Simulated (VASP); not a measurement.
LaC2:

```
La C
1.0
    -1.96700    1.96700    3.28600
     1.96700   -1.96700    3.28600
     1.96700    1.96700   -3.28600
La C
1 2
Direct
  0.00000 0.00000 0.00000
  0.40300 0.40300 0.00000
  0.59700 0.59700 0.00000
```

| Quantity | Value |
| --- | --- |
| Program | VASP 6.6.1 |
| Task | relaxation of cell and atoms |
| Functional | PBEsol |
| Potentials or basis | VASP PAW PBE potentials, release 64 (La, C) |
| Cutoff | 520 eV |
| k mesh | 4 × 4 × 4 |
| Occupations | gaussian, width 0.1 eV |
| Spin | no spin polarisation |

At the start: pressure -1.1 GPa; volume 16.95 Å³/atom.

**Question.** How do energy, volume and symmetry change on relaxing?

**Answer.** Over 17 steps the energy falls by 9.8 meV/atom and the volume is 16.43 Å³/atom (-3.1 %); space group I4/mmm (No. 139, to 0.05 Å).

The path:
| step | energy change (eV) | largest force (eV/Å) | pressure (GPa) | volume (Å³) |
| --- | --- | --- | --- | --- |
| 1 | 0.0000 | 1.3863 | -1.10 | 50.86 |
| 2 | 0.3950 | 5.3726 | -8.57 | 49.99 |
| 3 | -0.0169 | 0.2335 | -2.88 | 50.72 |
| 4 | -0.0171 | 0.1298 | -2.76 | 50.73 |
| 5 | -0.0278 | 0.0641 | 0.98 | 48.86 |
| 6 | -0.0292 | 0.0788 | 0.00 | 49.32 |
| 7 | -0.0292 | 0.1834 | 0.21 | 49.31 |
| 8 | -0.0294 | 0.0625 | 0.11 | 49.32 |
| 9 | -0.0294 | 0.0450 | -0.17 | 49.35 |
| 10 | -0.0295 | 0.0013 | -0.05 | 49.33 |
| 11 | -0.0295 | 0.0000 | -0.05 | 49.33 |
| 12 | -0.0295 | 0.0021 | -0.06 | 49.33 |
| 13 | -0.0295 | 0.0039 | -0.03 | 49.32 |
| 14 | -0.0295 | 0.0060 | -0.02 | 49.32 |
| 15 | -0.0295 | 0.0033 | -0.01 | 49.31 |
| 16 | -0.0295 | 0.0036 | -0.02 | 49.31 |
| 17 | -0.0295 | 0.0017 | 0.01 | 49.30 |

Final structure:
```cif
data_structure
_symmetry_space_group_name_H-M 'P 1'
_symmetry_Int_Tables_number 1
_cell_length_a 4.2731
_cell_length_b 4.2731
_cell_length_c 4.2731
_cell_angle_alpha 126.013
_cell_angle_beta 126.013
_cell_angle_gamma 79.866
_cell_volume 49.30
loop_
_atom_site_label
_atom_site_type_symbol
_atom_site_fract_x
_atom_site_fract_y
_atom_site_fract_z
_atom_site_occupancy
La1 La 0.00000 0.00000 0.00000 1
C1 C 0.40116 0.40116 0.00000 1
C2 C 0.59884 0.59884 0.00000 1
```

Caveat: the k mesh is coarse (spacing up to 0.56 Å⁻¹), so the values aren't converged; the PAW data sets were made with another functional, which shifts forces and pressure a little.

The PBEsol cell relaxation behind this (3 atoms in its input) needed 82 s of wall time on one MPI rank of Intel Xeon 6975P-C (Granite Rapids). Launch command: `mpirun -np 1 vasp_std > vasp.out`. The host was shared with other jobs, which can slow a run.
